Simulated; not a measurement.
Set up this calculation, as the native input.

```
Task                : relaxation of cell and atoms
Functional          : PBEsol
Potentials or basis : all-electron LAPW, scalar-relativistic
Basis error allowed : 0.002 eV/atom
k mesh              : 9 × 9 × 9
Occupations         : fermi-dirac, width 0.05 eV
Spin                : no spin polarisation
Target pressure     : 10 GPa
```

The system is Hf3Ge.

```
Hf Ge
1.0
    -2.09397    2.09397    4.63807
     2.09397   -2.09397    4.63807
     2.09397    2.09397   -4.63807
Hf Ge
3 1
Direct
  0.50000 0.50000 0.00000
  0.25000 0.75000 0.50000
  0.75000 0.25000 0.50000
  0.00000 0.00000 0.00000
```

The cell comes from a database or a generator and needn't be the stable form of this composition.

One way to write it, as run:

input.yaml

```yaml
crystal:
  lattice:
    - [-2.093974, 2.093974, 4.63807]
    - [2.093974, -2.093974, 4.63807]
    - [2.093974, 2.093974, -4.63807]
  atoms:
    - { symbol: Hf, position: [0.5, 0.5, 0.0] }
    - { symbol: Hf, position: [0.25, 0.75, 0.5] }
    - { symbol: Hf, position: [0.75, 0.25, 0.5] }
    - { symbol: Ge, position: [0.0, 0.0, 0.0] }
kpoints:
  mp_grid: { grid: [9, 9, 9] }
scf:
  occupations: { method: fermi_dirac, width: 0.05 }
hamiltonian:
  xc: pbesol
  pseudopotentials: { kind: all_electron, lapw: { basis_error: 0.002 } }
output:
  forces: true
  stress: true
relax:
  f_tol: 0.02
  max_steps: 60
  cell: { p_target: 10 }
```

Potentials or basis: all-electron LAPW, scalar-relativistic.

Launch:

```bash
$ dft run input.yaml --threads 2 --pin off --max-ram 8192MiB --backend cpu --events-out ev --progress --plain --runs-dir out
```

It gave:

```yaml
Relaxed_volume: 18.17 Å³/atom
Relaxed_cell: a = 5.296 Å, b = 5.296 Å, c = 5.296 Å, α = 135.20°, β = 135.20°, γ = 65.22°
Space_group_after_relaxing_to_0.05_Å: I4/mmm (No. 139)
Energy_change_on_relaxing_the_enthalpy_is_what_falls: +27.6 meV/atom
Ionic_steps: 5
Pressure_after_relaxing: 10.0 GPa
```

Run time: 6.8 min on 2 threads of Intel(R) Xeon(R) Processor @ 2.50GHz (Skylake/Cascade Lake), on a shared host, peak memory 0.99 GiB.
